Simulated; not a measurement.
The system is YN.

```
CELL_PARAMETERS angstrom
0.00000 2.64799 2.64799
2.64799 0.00000 2.64799
2.64799 2.64799 0.00000
ATOMIC_POSITIONS crystal
Y 0.00000 0.00000 0.00000
N 0.25000 0.25000 0.25000
```

The cell comes from a database or a generator and needn't be the stable form of this composition.

Program: an electronic-structure code. Alike in all runs: task single point; level HSE06 form with a typed share of exact exchange; potentials or basis built-in PAW; no spin polarisation; cell as given; k mesh 5 × 5 × 5; cutoff (eV) 420; smearing fermi-dirac 0.05 eV.

Task: Order these runs on this cell by their band gap on the k mesh, lowest first.
A. share of exact exchange 0.05
B. share of exact exchange 0.1
C. share of exact exchange 0.25
D. share of exact exchange 0.15
E. share of exact exchange 0.3

Result: A (2.43 eV), B (2.63 eV), D (2.83 eV), C (3.25 eV), E (3.47 eV).

Caveats: odd divisions of the mesh miss points on the zone boundary, where band edges often lie, so the gap on the mesh can be too wide.

A k mesh can miss the band edges.

Time and hardware: 5 timed runs behind this (inputs of 2 atoms) needed 16 to 17 s of wall time each (median 16 s), on 2 threads of Intel Xeon at 2.7 GHz. The hosts were shared with other jobs. The program was a development build.
